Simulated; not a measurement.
## NbRu under changes of volume

One of the cells (15.210 Å³/atom); the others are scaled copies at fixed shape and fractional positions:

```xyz
2
Lattice="3.0000 0.0000 0.0000 0.0000 3.0000 0.0000 0.0000 0.0000 3.3800" Properties=species:S:1:pos:R:3 pbc="T T T"
Ru    1.5000    1.5000    1.6900
Nb    0.0000    0.0000    0.0000
```

- Program: an electronic-structure code
- Functional: HSE06
- Potentials or basis: built-in PAW
- Cutoff: 420 eV (not typed: the program's choice for these potentials)
- k mesh: 6 × 6 × 6
- Occupations: fermi-dirac, width 0.05 eV
- Spin: no spin polarisation

```csv
volume (Å³/atom),energy over the lowest point (meV/atom),pressure (GPa)
14.297,92.87,25.8
14.602,51.18,18.4
14.906,?,?
15.210,5.92,5.9
15.514,0.00,0.5
15.818,4.00,-4.5
16.123,16.93,-8.9
```

Problem. What does the run at 14.906 Å³/atom give?

Solution. Energy over the lowest point 22.68 meV/atom; pressure 11.9 GPa.

Worked out: A Birch-Murnaghan fit of order 3 (a polynomial in V^(-2/3)) to the other rows has its minimum at 15.54 Å³/atom with B0 = V·E''(V) = 263 GPa and B' = 3.7 at fixed shape and positions, which overstates the stiffness. It gives 22.62 meV/atom at 14.906 Å³/atom, against the run's 22.68, and -dE/dV = 11.8 GPa, against 11.9.

Energies are extrapolated to zero smearing.

Caveats: the PAW data sets come from PBE, with cores solved anew for the run's functional, which leaves a small shift of forces and pressure; the thresholds are loose for stress.

Timing: 7 timed runs behind this (HSE06 single point; inputs of 2 atoms) took 14 to 19 s of wall time each (median 15 s), on one NVIDIA H100 GPU, with 2 threads of AMD EPYC 7R13 (Zen 3). The hosts were shared, and the program was a development build.
